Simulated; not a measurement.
## Li: equation of state with LDA

The system is Li.

```
Li
1.0
    -1.75465    1.75465    1.75465
     1.75465   -1.75465    1.75465
     1.75465    1.75465   -1.75465
Li
1
Direct
  0.00000 0.00000 0.00000
```

* Program: an electronic-structure code
* Task: equation of state
* Functional: LDA
* Potentials or basis: built-in PAW
* Cutoff: 420 eV
* Density cutoff: 1680 eV
* k mesh: 11 × 11 × 11
* Occupations: fermi-dirac, width 0.05 eV
* Spin: no spin polarisation

* Equilibrium volume: 18.99 Å³/atom (rough: see the caveat)
* Bulk modulus: 15.0 GPa (rough)

Energy against volume, from the lowest point:
```tsv
volume (Å³/atom)	energy (meV/atom)
20.312	0.00
20.744	2.78
21.177	6.18
21.609	10.14
22.041	14.62
22.473	19.57
22.905	24.95
```

All runs of the series together: 1.1 s on 2 threads of AMD EPYC 9B45 (Zen 5), with other jobs on the host.

Caveat: the minimum lies near or beyond the end of the volumes run.
